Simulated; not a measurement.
Level of theory: DFT, PBE, PAW with the program's default frozen-core files, scalar-relativistic.

Each compound is held at the geometry listed; prototypes and MP cells needn't be known phases (conventional cell, sites, settings):

CdSe: Fm-3m, a = 5.74 Å, b = 5.74 Å, c = 5.74 Å, α = 90.00°, β = 90.00°, γ = 90.00°; Cd 4a (0.000 0.000 0.000), Se 4b (0.500 0.000 0.000); rocksalt type, relaxed by us; 12×12×12 k mesh, smearing 0.03 eV, no spin
SnSe: Fm-3m, a = 6.02 Å, b = 6.02 Å, c = 6.02 Å, α = 90.00°, β = 90.00°, γ = 90.00°; Sn 4a (0.000 0.000 0.000), Se 4b (0.500 0.000 0.000); COD 9008725, reported; 9×9×9 k mesh, smearing 0.02 eV, no spin
PbSe: Fm-3m, a = 6.12 Å, b = 6.12 Å, c = 6.12 Å, α = 90.00°, β = 90.00°, γ = 90.00°; Pb 4a (0.000 0.000 0.000), Se 4b (0.500 0.000 0.000); COD 9008695, reported; 9×9×9 k mesh, smearing 0.01 eV, no spin
LaSe: Fm-3m, a = 6.05 Å, b = 6.05 Å, c = 6.05 Å, α = 90.00°, β = 90.00°, γ = 90.00°; La 4a (0.000 0.000 0.000), Se 4b (0.500 0.000 0.000); COD 1537354, reported; 7×7×7 k mesh, smearing 0.02 eV, no spin
EuSe: Fm-3m, a = 6.18 Å, b = 6.18 Å, c = 6.18 Å, α = 90.00°, β = 90.00°, γ = 90.00°; Eu 4a (0.000 0.000 0.000), Se 4b (0.500 0.000 0.000); COD 1537358, reported, may be off; 12×12×12 k mesh, smearing 0.08 eV, cell moment 7.0 μB from parallel starts

Where the f shell is localised, expect the real compound to differ from this run without U.

Semilocal functionals give too small gaps and can close them; gaps under 0.4 eV may also close off the mesh.

Spin–orbit coupling is left out, though it moves levels of the heavy atoms by tenths of an eV or more.

The table gives the Bader charge on Se.

```
    compound   charge      gap
CdSe (Fm-3m)        ?     none
SnSe (Fm-3m)  -0.86 e  0.08 eV
PbSe (Fm-3m)  -0.87 e  0.29 eV
LaSe (Fm-3m)  -1.45 e     none
EuSe (Fm-3m)  -1.41 e     none
```

(1) What belongs in the row "CdSe (Fm-3m)", column "charge"?

## Answers

(1) -0.79 e.

Cost: 5 timed runs behind this (inputs of 2 atoms) took 12 to 39 s of wall time each (median 19 s), on one thread of Arm Neoverse V1 (where recorded). Launch command of the longest: `dft run input.yaml --threads 1 --pin off --max-ram 3072MiB --backend cpu --events-out ev --progress --plain --runs-dir out`. Some hosts were shared, so the times are rough. The program was a development build.
